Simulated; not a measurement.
# LuSe under changes of volume

One of the cells (21.671 Å³/atom); the others are scaled copies at fixed shape and fractional positions:

```
CELL_PARAMETERS angstrom
0.00000 2.78800 2.78800
2.78800 0.00000 2.78800
2.78800 2.78800 0.00000
ATOMIC_POSITIONS crystal
Lu 0.00000 0.00000 0.00000
Se 0.50000 0.50000 0.50000
```

* Program: an electronic-structure code
* Functional: PBE
* Potentials or basis: all-electron LAPW, scalar-relativistic
* Cutoff: 272 eV (chosen from the basis error)
* Basis error allowed: 0.0005 eV/atom
* k mesh: 8 × 8 × 8
* Occupations: fermi-dirac, width 0.05 eV
* Spin: no spin polarisation

```csv
volume (Å³/atom),energy over the lowest point (meV/atom),pressure (GPa)
20.371,?,?
20.804,35.24,7.4
21.238,18.24,5.2
21.671,7.08,3.1
22.104,1.18,1.3
22.538,0.00,-0.3
22.971,2.90,-1.8
```

Problem. What does the run at 20.371 Å³/atom give?

Solution. Energy over the lowest point 58.72 meV/atom; pressure 9.9 GPa.

Worked out: A Birch-Murnaghan fit of order 3 (a polynomial in V^(-2/3)) to the other rows has its minimum at 22.44 Å³/atom with B0 = V·E''(V) = 82 GPa and B' = 4.9. It gives 58.82 meV/atom at 20.371 Å³/atom, against the run's 58.72, and -dE/dV = 10.0 GPa, against 9.9.

Energies are extrapolated to zero smearing.

Cost: 7 timed runs behind this (PBE single point; inputs of 2 atoms) needed 6.2 to 7.1 s of wall time each (median 7 s), on one thread of Intel Xeon 6975P-C (Granite Rapids). Launch command: `dft run input.yaml --threads 1 --pin off --max-ram 3072MiB --backend cpu --events-out ev --progress --plain --runs-dir out`. The hosts were shared, so the times are rough. The program was a development build.
